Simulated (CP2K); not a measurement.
LaSb under changes of volume

One of the cells (34.170 Å³/atom); the others are scaled copies at fixed shape and fractional positions:

```xyz
2
Lattice="4.5891 0.0000 0.0000 2.2946 3.9743 0.0000 2.2946 1.3248 3.7470" Properties=species:S:1:pos:R:3 pbc="T T T"
La    0.0000    0.0000    0.0000
Sb    4.5891    2.6495    1.8735
```

* Program: CP2K 2026.2
* Functional: LDA
* Potentials or basis: GTH_POTENTIALS La GTH-PADE-q11, Sb GTH-PADE-q5; TZVP-MOLOPT-SR-GTH, TZVP-MOLOPT-PBE-GTH basis
* Density cutoff: 6123 eV
* k mesh: 7 × 7 × 7
* Occupations: fermi-dirac, width 0.05 eV
* Spin: no spin polarisation

```csv
volume (Å³/atom),energy over the lowest point (meV/atom),pressure (GPa)
32.120,4.36,1.7
32.803,0.00,0.3
33.487,1.27,-0.9
34.170,7.64,-2.1
34.853,18.62,-3.1
35.537,?,?
36.220,52.60,-4.8
```

**Question.** What does the run at 35.537 Å³/atom give?

**Answer.** Energy over the lowest point 33.74 meV/atom; pressure -4.0 GPa.

Worked out: A Birch-Murnaghan fit of order 3 (a polynomial in V^(-2/3)) to the other rows has its minimum at 32.98 Å³/atom with B0 = V·E''(V) = 62 GPa and B' = 4.0. It gives 33.75 meV/atom at 35.537 Å³/atom, against the run's 33.74, and -dE/dV = -4.0 GPa, against -4.0.

Energies are extrapolated to zero smearing.

Caveats: the basis of atomic orbitals isn't converged, which shifts pressures, moduli and gaps.

Timing: 7 timed runs behind this (LDA single point; inputs of 2 atoms) took 49 to 71 s of wall time each (median 70 s), on one thread of Arm Neoverse V2. Launch command: `OMP_NUM_THREADS=1 cp2k.psmp -i lasb_eos.inp -o lasb_eos.out`. The hosts were shared, so the times are rough.
